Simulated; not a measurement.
# TiRu: bands on a fine mesh, and optics, part 2 of 2

What do the bands imply for light and for carriers? Levels are solved on a fine mesh after the ground state. Runs: cell and atoms relaxed (PAW); reference run (PAW and LAPW).

DFT LDA. Earlier steps stand in the parts before.

### Step 3. Reference run, fine mesh, PAW

Contents of input.yaml:

```yaml
crystal:
  lattice:
    - [3.02126889784, 0.0, 0.0]
    - [0.0, 3.02126889784, 0.0]
    - [0.0, 0.0, 3.02126889784]
  atoms:
    - { symbol: Ti, position: [0.5, 0.5, 0.5] }
    - { symbol: Ru, position: [0.0, 0.0, 0.0] }
kpoints:
  mp_grid: { grid: [14, 14, 14] }
scf:
  occupations: { method: fermi_dirac, width: 0.1 }
hamiltonian:
  xc: lda
  pseudopotentials: { kind: paw }
output:
  forces: true
  stress: true
  eigenvalues: true
  eigenstates:
    nscf_kmesh: { grid: [20, 20, 20] }
    de_dk: true
    e_range: [-14, 14]
  optics:
    e_range: [0, 20]
    de: 0.2
    sigma: 0.15
    bands: { spectra_wanted_up_to: 20 }
    nscf_kmesh: { grid: [20, 20, 20] }
    drude_damping: 0.1
checkpoint:
  write: ck
  write_wavefunctions: false
```

Started as:

```console
$ dft run input.yaml --threads 1 --pin off --max-ram 3072MiB --backend cpu --events-out ev --progress --plain --runs-dir out
```

Standard output:

```text
Engine: dft
Pseudopotentials: kind: paw
Pseudopotential: Ti, paw, valence charge 12, recommended cutoff 420 eV (normal), Ti.paw
Pseudopotential: Ru, paw, valence charge 16, recommended cutoff 420 eV (normal), Ru.paw
Functional definition: SPW92
  exchange = slater_x
  correlation = pw_c
Crystal: 2 atoms, lattice volume = 27.578 Å³
Basis set: ecut = 420 eV, 515 PW (Γ)
Bands: 18, of which v1, the nominal top of the filled ones, is band 14 counted from 1 (13 counted from 0)
Symmetry: 48 space group operations
Space group: Pm-3m (ITA 221), of the structure as read, at distance tolerance 3.0e-5 Å
k-points: 120 of 2744
Non-local potential: Ti, projectors of the file, l = 0: 3, l = 1: 2, l = 2: 3, l = 3: 1
Non-local potential: Ru, projectors of the file, l = 0: 3, l = 1: 2, l = 2: 2, l = 3: 1
PAW form: soft (Blöchl's): semilocal exchange-correlation on the pseudo side does not see the compensation charge
PAW frozen core: Ti, regenerated for the run's functional, and the local potential with it (the file was generated under x = pbe(κ = 0.804, μ = 0.2195149727645171), c = pbe(β = 0.06672455060314922))
PAW frozen core: Ru, regenerated for the run's functional, and the local potential with it (the file was generated under x = pbe(κ = 0.804, μ = 0.2195149727645171), c = pbe(β = 0.06672455060314922))
PAW one-centre angular grid: Ti, 590 points (default); XC on 64 Gauss nodes
PAW one-centre angular grid: Ru, 590 points (default); XC on 64 Gauss nodes
Initial density: superposition of atomic densities (neutral atoms: chi_scale 0, normalization atom), corrected by the library's trained network
Initial wavefunctions: pseudopotential atomic-orbital guess
Functional: x = slater, c = lda
SCF iter   1: F=—  HF=-8210.146807 eV  |F-HF|=—  |Δ(HF+E_count)|=         —  Δρ=1.15e-2  dr2=5.48e-2  ethr=1.77e-3  ⟨swp⟩=4.9  Hψ=8947  notcnv=0
preconditioner: auto → none  [metal: Δε(μ)=0.079 eV  Ē_g=4.620 eV  σ=0.100 eV  W_gap=0.19  n_scr=6 (ndim 8)  ℏωp=24.5 eV  f_vac=0.000  D(μ)=0.55/eV (n_scr^D=0)  sad-step TF]
SCF iter   2: F=—  HF=-8210.143673 eV  |F-HF|=—  |Δ(HF+E_count)|=   3.13e-3  Δρ=7.95e-3  dr2=3.00e-2  ethr=1.96e-4  ⟨swp⟩=1.2  Hψ=3180  notcnv=0
SCF iter   3: F=—  HF=-8210.140735 eV  |F-HF|=—  |Δ(HF+E_count)|=   2.94e-3  Δρ=1.76e-3  dr2=1.12e-3  ethr=1.07e-4  ⟨swp⟩=1.6  Hψ=2241  notcnv=0
SCF iter   4: F=—  HF=-8210.140524 eV  |F-HF|=—  |Δ(HF+E_count)|=   2.11e-4  Δρ=3.33e-4  dr2=1.27e-5  ethr=4.00e-6  ⟨swp⟩=2.0  Hψ=3651  notcnv=0
SCF iter   5: F=—  HF=-8210.140530 eV  |F-HF|=—  |Δ(HF+E_count)|=   6.62e-6  Δρ=2.04e-5  dr2=9.60e-8  ethr=4.54e-8  ⟨swp⟩=2.0  Hψ=3759  notcnv=0
SCF iter   6: F=—  HF=-8210.140531 eV  |F-HF|=—  |Δ(HF+E_count)|=   3.53e-7  Δρ=2.32e-6  dr2=4.74e-10  ethr=3.43e-10  ⟨swp⟩=2.1  Hψ=3298  notcnv=0
SCF iter   7: F=—  HF=-8210.140531 eV  |F-HF|=—  |Δ(HF+E_count)|=  6.37e-11  Δρ=6.04e-7  dr2=1.30e-10  ethr=1.69e-12  ⟨swp⟩=2.0  Hψ=3755  notcnv=0
SCF iter   8: F=-8210.140531 eV  HF=-8210.140531 eV  |F-HF|=0.00e0  |Δ(HF+E_count)|=  1.64e-11  Δρ=6.52e-8  dr2=1.27e-12  ethr=1.00e-12  ⟨swp⟩=3.8  Hψ=8609  notcnv=0
SCF 1 converged in 8 iterations: F = -8210.140531 eV  dr2 = 1.27e-12
NSCF: frozen V_eff on 286 k-points
Optics k sum: 0 of 286 k-points
[...]
NSCF: frozen V_eff on 286 k-points
output.optics: what the bands over the 37 summed would add to eps1, eps2 and the energy-loss function is held between a lower and an upper bound (5 Lanczos steps). eps1, eps2 and their loss function (loss_summed_bands) are given on every row as the summed bands alone make them. Along an axis, on a row where the two bounds hold the loss function to about 1 % of the greater of itself and 0.5 % of |1/eps|, its cell (loss_completed) is given, with the completed eps1 and eps2 that it is formed of (a cell that is left empty reads nan in the table and null in the record). The two bounds hold it so along every axis on all 100 rows up to 20.000 eV. The run works to bound the rows up to 20.000 eV and no higher ones: a peak of the loss function over that energy may be left empty with no warning. To have the run work for it, set output.optics.bands.spectra_wanted_up_to to a higher energy. perfect_screening_sum, loss_f_sum_n_eff and, beside carriers, perfect_screening_limit are those of loss_summed_bands: over the bounded function the two sums would run over rows that are not all bounded, and lack what the bands left out lay past the top of the energy grid. Bounded is said of the bands left out alone, which are those that the basis at basis.ecutwfc holds: it says nothing of that cutoff, of the k-point mesh, of what the sum inside its cells errs by (eps2_relative_error), of the factors of all_electron_strengths, nor of how far the SCF is converged. The bands left out are taken at the k-points, and what their mean over the points' cells stands off that by is in neither bound: the run's estimate of it, which the test of a row counts in, is 0.02 % of |eps| at the most among the values given; where the mean stood off by over 0.5 % the points' spread read 0.1 to 3 times that
SCF converged after 8 iterations
Free energy (F): -8210.140531 eV
Harris-Foulkes:  -8210.140531 eV  (|F-HF|=0.00e0)
Internal energy: -8210.122334 eV  (E = F + TS)
E sigma→0 (E₀):  -8210.131432 eV
Entropy (-TS):   -0.018197 eV (-9.098 meV/atom)
Fermi energy:    20.039029 eV
--- Per-component energies (eV) ---
  E_band       = -187.333616
  E_kinetic    = 792.092266
  E_local      = -2011.546176  (includes V_loc(G=0)·N_el)
  E_nonlocal   = 359.246863
  E_hartree    = 716.540685
  E_xc         = -288.590662
  E_vxc        = -363.675997  (∫ρ·V_xc dr)
  E_paw        = -4340.355378  (= ΣΔE_a)
  E_vpaw       = -396.531875  (= ΣTr[D̂ρ^β])
  E_aug_tail   = -0.000097  (compensation charges beyond the density's cutoff)
  E_ewald      = -3438.407470
  E_core_change = 0.897635  (= ΣΔE_core)
  E_smearing   = -0.018197  (= −TS)
  E_closure    = -0.000000  (closes the sum)
  Σ components = -8210.140531   (vs F -8210.140531, Δ=0.00e0)
--- Forces (eV/Å), atoms counted from 1 ---
  atom   1  Ti     0.00000000    -0.00000000    -0.00000000
  atom   2  Ru    -0.00000000     0.00000000    -0.00000000
  max |Σ_I F_I| component: 2.31e-29 eV/Å
--- Stress (GPa, compression-positive) ---
       -0.017227       0.000000       0.000000
        0.000000      -0.017227       0.000000
        0.000000       0.000000      -0.017227
  P = ⅓ Tr σ = -0.0172 GPa (-0.172 kbar)
--- Band table (eV; the first three rows and the last of 120) ---
  k-point 0: bands = ["-52.5594", "-36.4329", "-22.5660", "-22.5660", "-22.5660", "-12.8650", "-12.8650", "-12.8650", "12.6714", "14.7467", "14.7467", "18.4462", "18.4462", "18.4462", "21.5935", "21.5935", "23.4763", "23.4763"]
  k-point 1: bands = ["-52.5587", "-36.4319", "-22.5739", "-22.5647", "-22.5647", "-12.8805", "-12.8654", "-12.8654", "12.7830", "14.7998", "14.8327", "18.4289", "18.4289", "18.4834", "21.4879", "21.6315", "23.2687", "23.2687"]
  k-point 2: bands = ["-52.5566", "-36.4292", "-22.5962", "-22.5612", "-22.5612", "-12.9237", "-12.8663", "-12.8663", "13.1076", "14.9565", "15.0795", "18.3831", "18.3831", "18.5921", "21.1861", "21.7386", "22.7602", "22.7602"]
  k-point 119: bands = ["-52.5172", "-36.3516", "-22.7026", "-22.7026", "-22.7026", "-13.1161", "-13.1161", "-13.1161", "16.4511", "16.4511", "16.4511", "18.5082", "18.5082", "18.5082", "20.6370", "20.6370", "23.0711", "23.0711"]
--- Fermi surface from the table of eigenstates, both spin states counted (twice the sheets' area in a run without spin) ---
  How far the three rows differ hints at the mesh's error and does not bound it.
  reading                E - E_F (eV)   area (Å⁻²)  resistivity times mean free path along x, y, z (Ω·m²), under one mean free path over the surface
  by tetrahedra                0.0074       21.828  1.4006e-15  1.4006e-15  1.4006e-15
  by the states' slopes        0.0208       22.794  1.3412e-15  1.3412e-15  1.3412e-15
  on every second point       -0.0224       18.602  1.6435e-15  1.6435e-15  1.6435e-15
```

Run time: 64 s. Hardware: 1 thread of Intel Xeon Platinum 8488C (Sapphire Rapids), shared host; peak memory 1.3 GiB.

Dielectric function (mesh 20×20×20, lines of 0.15 eV; smoothed further over energy, so single values depart from the program's file; independent particles, no excitons); n, R and the loss function are for light polarised along x:

```csv
E (eV),Re εxx,Im εxx,n,R,loss
1.0,11.33,24.56,4.38,0.524,0.034
1.8,27.30,37.98,6.09,0.594,0.017
2.6,-5.15,40.81,4.24,0.665,0.024
3.4,-1.19,26.39,3.55,0.588,0.038
4.2,-12.15,21.67,2.52,0.674,0.035
5.0,-9.38,14.53,1.99,0.643,0.049
5.8,-10.09,7.45,1.11,0.719,0.047
6.6,-7.33,4.73,0.83,0.707,0.062
7.4,-5.73,2.55,0.52,0.750,0.065
8.2,-3.17,1.75,0.47,0.659,0.133
9.0,-2.35,1.15,0.36,0.664,0.168
9.8,-1.07,0.91,0.41,0.490,0.463
10.6,-0.22,1.17,0.70,0.224,0.823
11.4,0.40,1.52,0.99,0.129,0.614
12.2,0.46,1.97,1.12,0.151,0.480
13.0,0.34,1.93,1.07,0.160,0.503
13.8,0.41,1.89,1.08,0.151,0.506
14.6,0.42,2.04,1.12,0.159,0.471
15.4,0.27,1.82,1.03,0.161,0.537
16.2,0.51,1.62,1.05,0.125,0.563
17.0,0.98,1.61,1.20,0.093,0.453
17.8,0.28,2.83,1.25,0.212,0.351
18.6,-0.02,2.35,1.08,0.216,0.426
19.4,-0.54,1.85,0.83,0.274,0.499
```

Sheets of the Fermi surface:

```csv
spin,band,filled share of the zone,states (1/eV/cell),mean speed (10⁶ m/s),area (1/Å²)
both,13,0.990,0.064,0.90,1.70
both,14,0.944,0.189,0.84,4.70
both,15,0.067,0.275,0.62,5.03
```

### Step 4. Reference run, fine mesh, LAPW

input.yaml, as its differences from that of step 3:

```diff
@@ -14,3 +14,3 @@
   xc: lda
-  pseudopotentials: { kind: paw }
+  pseudopotentials: { kind: all_electron, lapw: { basis_error: 0.001 } }
 output:
```

Started as:

```console
$ dft run input.yaml --threads 1 --pin off --max-ram 3072MiB --backend cpu --events-out ev --progress --plain --runs-dir out
```

Standard output:

```text
LAPW: plane waves up to 8.538 Å⁻¹, error target 1.0e-3 eV per atom; small_component_spin mean_spin; Ti in spheres of 1.285 Å, 12 of its electrons in bands, Dirac shells []; Ru in spheres of 1.331 Å, 26 of its electrons in bands, Dirac shells [] (how accurate: hamiltonian.pseudopotentials.lapw.basis_error, Limitations)
[... 1 set-up line as earlier in the session ...]
Pseudopotentials: kind: all_electron
Pseudopotential: Ti, LAPW, valence charge 12, lapw/all_electron/scalar/gaussian/Ti, Koelling and Harmon's equation, gaussian nucleus
Pseudopotential: Ru, LAPW, valence charge 26, lapw/all_electron/scalar/gaussian/Ru, Koelling and Harmon's equation, gaussian nucleus
[... 3 set-up lines as earlier in the session ...]
Crystal: 2 atoms, lattice volume = 27.578 Å³
Basis set: ecut = 277.7248842123108 eV, 257 PW (Γ), exchange–correlation at level 2
Bands: 23, of which v1, the nominal top of the filled ones, is band 19 counted from 1 (18 counted from 0)
[... 2 set-up lines as earlier in the session ...]
k-points: 120 of 2744
Non-local potential: Ti, projectors of the file, none
Non-local potential: Ru, projectors of the file, none
Initial density: superposition of atomic densities (chi_scale 0.1, normalization cell, long waves kept (reshape's long-wave potential 0.00 eV rms))
Initial wavefunctions: plane waves of lowest kinetic energy (no species holds an atomic orbital)
[... 1 set-up line as earlier in the session ...]
iter 1 solved again at ethr=3.87e-3 eV; its pass at ethr=1.00e-1 eV (dr2=1.47e0 eV) is discarded
SCF iter   1: F=—  HF=-146361.794778 eV  |F-HF|=—  |Δ(HF+E_count)|=         —  Δρ=6.75e-2  dr2=1.47e0  ethr=3.87e-3  ⟨swp⟩=2.0  Hψ=18840  notcnv=0
preconditioner: auto → none  [metal: Δε(μ)=0.045 eV  Ē_g=4.854 eV  σ=0.100 eV  W_gap=0.11  n_scr=6 (ndim 8)  ℏωp=24.5 eV  f_vac=0.000  D(μ)=0.50/eV (n_scr^D=0)  sad-step TF]
SCF iter   2: F=—  HF=-146362.447439 eV  |F-HF|=—  |Δ(HF+E_count)|=   6.53e-1  Δρ=1.01e-1  dr2=4.83e0  ethr=3.87e-3  ⟨swp⟩=2.5  Hψ=8434  notcnv=0  recentre
SCF iter   3: F=—  HF=-146360.731133 eV  |F-HF|=—  |Δ(HF+E_count)|=    1.72e0  Δρ=3.20e-2  dr2=3.49e-1  ethr=3.87e-3  ⟨swp⟩=2.2  Hψ=8320  notcnv=0
iter 4 solved again at ethr=4.02e-5 eV; its pass at ethr=9.18e-4 eV (dr2=1.53e-2 eV) is discarded
SCF iter   4: F=—  HF=-146360.551592 eV  |F-HF|=—  |Δ(HF+E_count)|=   1.80e-1  Δρ=7.21e-3  dr2=1.53e-2  ethr=4.02e-5  ⟨swp⟩=2.0  Hψ=14430  notcnv=0
SCF iter   5: F=—  HF=-146360.545677 eV  |F-HF|=—  |Δ(HF+E_count)|=         —  Δρ=3.34e-3  dr2=5.38e-3  ethr=4.02e-5  ⟨swp⟩=2.1  Hψ=8514  notcnv=0
the basis was enlarged: its passes take 329.5 KiB over the memory plan, 1 of 1 planned eigensolver slots
SCF iter   6: F=—  HF=-146360.543600 eV  |F-HF|=—  |Δ(HF+E_count)|=   2.08e-3  Δρ=5.99e-4  dr2=1.40e-4  ethr=1.42e-5  ⟨swp⟩=2.0  Hψ=8503  notcnv=0
SCF iter   7: F=—  HF=-146360.543549 eV  |F-HF|=—  |Δ(HF+E_count)|=   5.09e-5  Δρ=1.28e-4  dr2=4.76e-6  ethr=3.68e-7  ⟨swp⟩=2.0  Hψ=8505  notcnv=0
SCF iter   8: F=—  HF=-146360.543549 eV  |F-HF|=—  |Δ(HF+E_count)|=   8.28e-7  Δρ=2.68e-5  dr2=1.29e-7  ethr=1.25e-8  ⟨swp⟩=2.0  Hψ=8502  notcnv=0
SCF iter   9: F=—  HF=-146360.543549 eV  |F-HF|=—  |Δ(HF+E_count)|=   4.14e-8  Δρ=9.90e-6  dr2=3.32e-8  ethr=3.39e-10  ⟨swp⟩=2.1  Hψ=8512  notcnv=0
SCF iter  10: F=—  HF=-146360.543549 eV  |F-HF|=—  |Δ(HF+E_count)|=   1.22e-8  Δρ=1.03e-6  dr2=2.88e-10  ethr=8.74e-11  ⟨swp⟩=2.0  Hψ=8502  notcnv=0
SCF iter  11: F=-146360.543549 eV  HF=-146360.543549 eV  |F-HF|=8.73e-11  |Δ(HF+E_count)|=  1.16e-10  Δρ=8.96e-8  dr2=2.26e-12  ethr=4.02e-12 (applied; sched 1.00e-12)  ⟨swp⟩=2.0  Hψ=8507  notcnv=0
SCF 1 converged in 11 iterations: F = -146360.543549 eV  dr2 = 2.26e-12
NSCF: frozen V_eff on 286 k-points
NSCF: frozen V_eff on 286 k-points
SCF converged after 11 iterations
Free energy (F): -146360.543549 eV
Harris-Foulkes:  -146360.543549 eV  (|F-HF|=8.73e-11)
Internal energy: -146360.525365 eV  (E = F + TS)
E sigma→0 (E₀):  -146360.534457 eV
Entropy (-TS):   -0.018184 eV (-9.092 meV/atom)
Fermi energy:    21.411684 eV
--- Per-component energies (eV) ---
  E_band       = -2630.935690
  E_kinetic    = 151447.417002
  E_xc         = -4619.341741
  E_electrostatic = -293188.600625  (all electrons and nuclei)
  E_smearing   = -0.018184  (= −TS)
  E_closure    = 0.000000  (closes the sum)
  E_atoms      = -146340.761442  (free atoms, spherical and without spin; not in F)
  Σ components = -146360.543549   (vs F -146360.543549, Δ=0.00e0)
  Basis errors (estimates in eV, not in F): energy 2.2e-4 per atom: plane waves 1.7e-4 (8.9e-5 summed), levels above the bands 1.3e-12, relativity 6.1e-9, radial functions 4.3e-5, core shells 1.2e-6; eigenvalues (radial functions only) 2.2e-6; not estimated: angular momenta, meshes, grids; target (lapw.basis_error) 1.0e-3; muffin-tin radii Ti 1.285 Å, Ru 1.331 Å
--- Forces (eV/Å), atoms counted from 1 ---
  atom   1  Ti    -0.00000000    -0.00000000     0.00000000
  atom   2  Ru    -0.00000000     0.00000000    -0.00000000
  max |Σ_I F_I| component: 1.21e-29 eV/Å
--- Stress (GPa, compression-positive) ---
        0.047087       0.000000       0.000000
        0.000000       0.047087       0.000000
        0.000000       0.000000       0.047087
  P = ⅓ Tr σ = 0.0471 GPa (0.471 kbar)
--- Band table (eV; the first three rows and the last of 120) ---
  k-point 0: bands = ["-248.2579", "-248.2579", "-248.2043", "-248.2043", "-248.2043", "-51.1597", "-35.0495", "-21.1726", "-21.1726", "-21.1726", "-11.4857", "-11.4857", "-11.4857", "14.0427", "16.1163", "16.1163", "19.8194", "19.8194", "19.8194", "22.9694", "22.9694", "24.8533", "24.8533"]
  k-point 1: bands = ["-248.2579", "-248.2579", "-248.2043", "-248.2043", "-248.2043", "-51.1590", "-35.0485", "-21.1806", "-21.1714", "-21.1714", "-11.5012", "-11.4860", "-11.4860", "14.1544", "16.1693", "16.2023", "19.8020", "19.8020", "19.8566", "22.8636", "23.0075", "24.6451", "24.6451"]
  k-point 2: bands = ["-248.2579", "-248.2579", "-248.2043", "-248.2043", "-248.2043", "-51.1570", "-35.0457", "-21.2028", "-21.1678", "-21.1678", "-11.5444", "-11.4869", "-11.4869", "14.4790", "16.3260", "16.4494", "19.7560", "19.7560", "19.9652", "22.5612", "23.1146", "24.1357", "24.1357"]
  k-point 119: bands = ["-248.2579", "-248.2579", "-248.2043", "-248.2043", "-248.2043", "-51.1177", "-34.9680", "-21.3098", "-21.3098", "-21.3098", "-11.7372", "-11.7372", "-11.7372", "17.8225", "17.8225", "17.8225", "19.8797", "19.8797", "19.8797", "22.0126", "22.0126", "24.4467", "24.4467"]
--- Fermi surface from the table of eigenstates, both spin states counted (twice the sheets' area in a run without spin) ---
  How far the three rows differ hints at the mesh's error and does not bound it.
  reading                E - E_F (eV)   area (Å⁻²)  resistivity times mean free path along x, y, z (Ω·m²), under one mean free path over the surface
  by tetrahedra                0.0075       21.832  1.4003e-15  1.4003e-15  1.4003e-15
  by the states' slopes        0.0208       22.800  1.3409e-15  1.3409e-15  1.3409e-15
  on every second point       -0.0224       18.607  1.6430e-15  1.6430e-15  1.6430e-15
```

Wall time 1.7 min (1 thread of Intel Xeon Platinum 8488C (Sapphire Rapids), shared host); peak memory 0.54 GiB.

Dielectric function (mesh 20×20×20, lines of 0.15 eV; the Drude term is formed anew from the plasma energy of the Fermi-surface sheets, so it departs from the program's file; smoothed further over energy, so single values depart from the program's file; independent particles, no excitons); n, R and the loss function are for light polarised along x:

```csv
E (eV),Re εxx,Im εxx,n,R,loss
1.0,13.16,24.13,4.51,0.519,0.032
1.8,23.97,36.05,5.80,0.585,0.019
2.6,1.53,39.17,4.51,0.633,0.025
3.4,-2.60,27.03,3.50,0.601,0.037
4.2,-9.71,22.56,2.72,0.649,0.037
5.0,-10.58,14.43,1.91,0.663,0.045
5.8,-10.14,8.11,1.19,0.709,0.048
6.6,-7.45,4.80,0.84,0.709,0.061
7.4,-5.74,2.70,0.55,0.740,0.067
8.2,-3.61,1.69,0.43,0.704,0.106
9.0,-2.45,1.21,0.37,0.666,0.162
9.8,-1.16,0.98,0.42,0.496,0.426
10.6,-0.29,1.13,0.66,0.242,0.828
11.4,0.24,1.50,0.94,0.147,0.650
12.2,0.37,2.00,1.10,0.161,0.484
13.0,0.34,1.95,1.08,0.161,0.498
13.8,0.28,1.94,1.06,0.166,0.505
14.6,0.34,2.03,1.10,0.166,0.478
15.4,0.25,1.81,1.02,0.162,0.542
16.2,0.44,1.63,1.03,0.131,0.570
17.0,0.95,1.79,1.22,0.108,0.436
17.8,0.42,2.69,1.25,0.195,0.363
18.6,-0.14,2.40,1.06,0.231,0.416
19.4,-0.54,1.97,0.87,0.273,0.474
```

Sheets of the Fermi surface:

```csv
spin,band,filled share of the zone,states (1/eV/cell),mean speed (10⁶ m/s),area (1/Å²)
both,18,0.989,0.064,0.91,1.71
both,19,0.944,0.189,0.84,4.70
both,20,0.067,0.274,0.62,5.03
```

### Step 5. All runs together

| run | mesh | states at the Fermi level (1/eV/atom) | plasma energy x, y, z (eV) | mean speed (10⁶ m/s) |
| --- | --- | --- | --- | --- |
| reference run, PAW | 20×20×20 | 0.26 | 5.27, 5.27, 5.27 | 0.73 |
| reference run, LAPW | 20×20×20 | 0.26 | 5.27, 5.27, 5.27 | 0.73 |

### Step 6. What came out

The summary covers parts 1 to 2.

| quantity | value |
| --- | --- |
| states at the Fermi level (PAW) | 0.26 per eV and atom |
| bare Sommerfeld coefficient | 0.62 mJ/(K² mol of atoms) |
| plasma energy (x, y, z) | 5.3, 5.3, 5.3 eV |
| strongest local maximum of Im εxx | 2.4 eV |
| peak of the loss function along x | 10.7 eV |

What this shows: It is a metal with 3 bands crossing the Fermi level, 0.26 states per eV and atom there and a mean speed of 0.73 × 10⁶ m/s. These are bare band values on this mesh, without coupling to phonons. The spectra hold no excitons and no local fields. Cautions: frozen-core PAW files fitted under PBE, their cores solved anew for the functional of the run; these sums move with the mesh, by several per cent and more for small sheets.
